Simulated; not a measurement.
# Li₃TaO₄: random displacements

Method: DFT r2SCAN, scalar-relativistic, plane waves, PAW. Settings: plane waves to 500 eV, k-mesh 10×10×10 (Γ-centred), Gaussian smearing 0.05 eV. Spin–orbit coupling is left out, which matters for the heavy elements here. No spin polarisation. Energies are free energies at this smearing, counted from the undisturbed cell; pressure is positive in compression.

The starting cell (as given, not relaxed at this level, and it needn't be the usual structure):

```
Li Ta O
1.0
    -2.06480    2.06480    4.35898
     2.06480   -2.06480    4.35898
     2.06480    2.06480   -4.35898
Li Ta O
3 1 4
Direct
  0.50000 0.50000 0.00000
  0.25000 0.75000 0.50000
  0.75000 0.25000 0.50000
  0.00000 0.00000 0.00000
  0.00000 0.50000 0.50000
  0.77786 0.77786 0.00000
  0.50000 0.00000 0.50000
  0.22214 0.22214 0.00000
```

The atoms are displaced (Å, in the unstrained cell):

```
atom ux uy uz
 Li1  -0.134   0.057  -0.190
 Li2   0.268  -0.191  -0.028
 Li3  -0.176  -0.194  -0.001
 Ta4   0.129   0.027   0.039
  O5  -0.009   0.247   0.042
  O6  -0.029   0.058  -0.066
  O7  -0.034  -0.107   0.218
  O8  -0.015   0.104  -0.015
```

Strain (Voigt, engineering shear): (-0.0210, 0.0011, 0.0146, -0.0516, 0.0352, 0.0173).

(1) What are the energy change, the stress and the forces?

## Answers

(1) ΔE = 195.4 meV/atom; stress (xx, yy, zz, yz, xz, xy; compression positive) (7.94, 3.20, -12.45, 4.57, -6.60, -2.75) GPa; gap on the mesh 2.33 eV.
| atom | Fx (eV/Å) | Fy | Fz |
| --- | --- | --- | --- |
| Li1 | 1.04 | -0.49 | 0.18 |
| Li2 | -1.44 | 0.38 | -0.03 |
| Li3 | 0.87 | 1.04 | -0.33 |
| Ta4 | -1.50 | 0.70 | -0.70 |
| O5 | 0.26 | -2.12 | -0.57 |
| O6 | 0.33 | -0.70 | 3.11 |
| O7 | 0.26 | 2.49 | -1.68 |
| O8 | 0.19 | -1.30 | 0.03 |

Cost: 1 run of about 4.7 core-minutes, on Intel Xeon Platinum 8259CL (Skylake/Cascade Lake) (shared hosts).